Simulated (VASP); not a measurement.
A run of VASP 6.6.1 is set up as follows.

INCAR

```
SYSTEM = SnS2
PREC = Accurate ; ENCUT = 520
EDIFF = 1E-7 ; ISMEAR = 0
SIGMA = 0.028999999999999998 ; LREAL = .False.
LASPH = .True. ; NELM = 80
ALGO = Normal ; ISIF = 2
LWAVE = .False. ; LCHARG = .False.
GGA = PE
```

The input KPOINTS:

```
Automatic mesh
0
Gamma
  8 8 5
  0 0 0
```

POSCAR

```
SnS2
1.0
    3.6390000000      0.0000000000      0.0000000000
   -1.8195000000      3.1514664444      0.0000000000
    0.0000000000      0.0000000000      5.8680000000
Sn S
1 2
Direct
    0.0000000000      0.0000000000      0.0000000000
    0.6666666667      0.3333333333      0.7500000000
    0.3333333333      0.6666666667      0.2500000000
```

Potentials or basis: VASP PAW PBE potentials, release 64 (Sn_d, S).

Launch:

```console
$ cat potpaw_PBE.64/Sn_d/POTCAR potpaw_PBE.64/S/POTCAR > POTCAR
$ mpirun -np 1 vasp_std > vasp.out
```

**Question.** Estimate the pressure.

**Answer.** 4.2 GPa.

**Question.** What does it give for the largest force?

**Answer.** 0.241 eV/Å.

**Question.** Predict the band gap on the k mesh.

**Answer.** 1.48 eV, indirect (least direct gap 1.95 eV).

Forces on the atoms (eV/Å):
```
Sn   0.000  0.000  0.000
S    0.000  0.000 -0.241
S    0.000  0.000  0.241
```

Caveat: spin-orbit coupling is left out, which moves the levels of the heavy elements; an odd mesh through Γ misses points on the zone boundary, where band edges often lie; this functional lacks dispersion, which binds the layers, so the pressure and a relaxed spacing across them are unreliable.

The PBE single point behind this (3 atoms in its input) took 38 s of wall time on one MPI rank of Intel Xeon Platinum 8375C (Ice Lake). The host was shared with other jobs, which can slow a run.
